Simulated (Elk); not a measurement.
Write the native input for Elk 11.2.3 (patched build) that does the following.

| Quantity | Value |
| --- | --- |
| Task | single point |
| Functional | PBEsol |
| Potentials or basis | APW+lo converged |
| rgkmax | 10 |
| k mesh | 10 × 10 × 10 |
| Occupations | fermi-dirac, width 0.05 eV |
| Spin | no spin polarisation |
| Local orbitals added to the species files | ["S d"] |
| tasks | [0, 33, 43, 53] |
| Muffin-tin radii | Mo 2.28, S 1.93 bohr |
| gmaxvr | 20 |
| lmaxapw | 10 |
| lmaxo | 10 |
| nrmtscf | 1.5 |
| nxlo | 2 |
| lorbcnd | yes |
| nempty | 8 |
| epspot | 1e-06 |
| epsengy | 1e-05 |
| maxscl | 120 |
| tforce | yes |
| tshift | no |

MoS2:

```
Mo S
1.0
     1.58000    0.91221    6.15000
    -1.58000    0.91221    6.15000
     0.00000   -1.82443    6.15000
Mo S
1 2
Direct
  0.00000 0.00000 0.00000
  0.41700 0.41700 0.41700
  0.25000 0.25000 0.25000
```

Measurements of this composition are mostly on another form, of space group No. 194.

The input as run:

elk.in

```
tasks
  0
  33
  43
  53

xctype
  22

rgkmax
  10.0

gmaxvr
  20.0

lmaxapw
  10

lmaxo
  10

nrmtscf
  1.5

nxlo
  2

lorbcnd
  .true.

nempty
  8

epspot
  1e-06

epsengy
  1e-05

maxscl
  120

stype
  3

swidth
  0.001837466

tforce
  .true.

plot3d
  0 0 0
  1 0 0
  0 1 0
  0 0 1
  33 33 33

tshift
  .false.

sppath
  './'

avec
  2.98576727691 1.72383354102 11.62181566645
  -2.98576727691 1.72383354102 11.62181566645
  0.00000000000 -3.44766708205 11.62181566645

atoms
  2
  'Mo.in'
  1
  0.0000000000 0.0000000000 0.0000000000   0.000 0.000 0.000
  'S.in'
  2
  0.4170000000 0.4170000000 0.4170000000   0.000 0.000 0.000
  0.2500000000 0.2500000000 0.2500000000   0.000 0.000 0.000

ngridk
  10 10 10
```

Mo.in

```
 'Mo'                                       : spsymb
 'molybdenum'                               : spname
  -42.0000                                  : spzn
   174887.9214                              : spmass
  0.308607E-06    2.2800    48.6428    600    : rminsp, rmt, rmaxsp, nrmt
  15                                        : nstsp
   1   0   1   2.00000  T                   : nsp, lsp, ksp, occsp, spcore
   2   0   1   2.00000  T
   2   1   1   2.00000  T
   2   1   2   4.00000  T
   3   0   1   2.00000  T
   3   1   1   2.00000  T
   3   1   2   4.00000  T
   3   2   2   4.00000  T
   3   2   3   6.00000  T
   4   0   1   2.00000  F
   4   1   1   2.00000  F
   4   1   2   4.00000  F
   4   2   2   3.00000  F
   4   2   3   2.00000  F
   5   0   1   1.00000  F
   1                                        : apword
    0.1500   0  F                           : apwe0, apwdm, apwve
   0                                        : nlx
   6                                        : nlorb
   0   2                                    : lorbl, lorbord
    0.1500   0  F                           : lorbe0, lorbdm, lorbve
    0.1500   1  F
   1   2                                    : lorbl, lorbord
    0.1500   0  F                           : lorbe0, lorbdm, lorbve
    0.1500   1  F
   2   2                                    : lorbl, lorbord
    0.1500   0  F                           : lorbe0, lorbdm, lorbve
    0.1500   1  F
   0   2                                    : lorbl, lorbord
    0.1500   0  F                           : lorbe0, lorbdm, lorbve
   -2.3643   0  T
   1   2                                    : lorbl, lorbord
    0.1500   0  F                           : lorbe0, lorbdm, lorbve
   -1.3863   0  T
   2   2                                    : lorbl, lorbord
    0.1500   0  F                           : lorbe0, lorbdm, lorbve
   -0.1404   0  T
```

S.in

```
 'S'                                        : spsymb
 'sulphur'                                  : spname
  -16.0000                                  : spzn
   58450.91931                              : spmass
  0.500000E-06    1.9300    35.5775    400    : rminsp, rmt, rmaxsp, nrmt
   7                                        : nstsp
   1   0   1   2.00000  T                   : nsp, lsp, ksp, occsp, spcore
   2   0   1   2.00000  T
   2   1   1   2.00000  T
   2   1   2   4.00000  T
   3   0   1   2.00000  F
   3   1   1   2.00000  F
   3   1   2   2.00000  F
   1                                        : apword
    0.1500   0  F                           : apwe0, apwdm, apwve
   0                                        : nlx
  4    : nlorb
   0   2                                    : lorbl, lorbord
    0.1500   0  F                           : lorbe0, lorbdm, lorbve
    0.1500   1  F
   1   2                                    : lorbl, lorbord
    0.1500   0  F                           : lorbe0, lorbdm, lorbve
    0.1500   1  F
   0   2                                    : lorbl, lorbord
    0.1500   0  F                           : lorbe0, lorbdm, lorbve
   -0.6346   0  T
   2   2
    0.3000   0  F
    0.3000   1  F
```

Potentials or basis: APW+lo converged.

Command:

```bash
$ OMP_NUM_THREADS=4 elk
```

Results of the run:

| Item | Value |
| --- | --- |
| Largest force | 0.273 eV/Å |
| Band gap on the k mesh | 0.91 eV, indirect (least direct gap 1.96 eV) |

Caveat: forces at this basis size can be off by some per cent; some core charge leaks from the spheres.

Run time: 59 min on 4 threads of Intel(R) Xeon(R) Processor @ 2.50GHz (Skylake/Cascade Lake), on a shared host, peak memory 0.79 GiB.
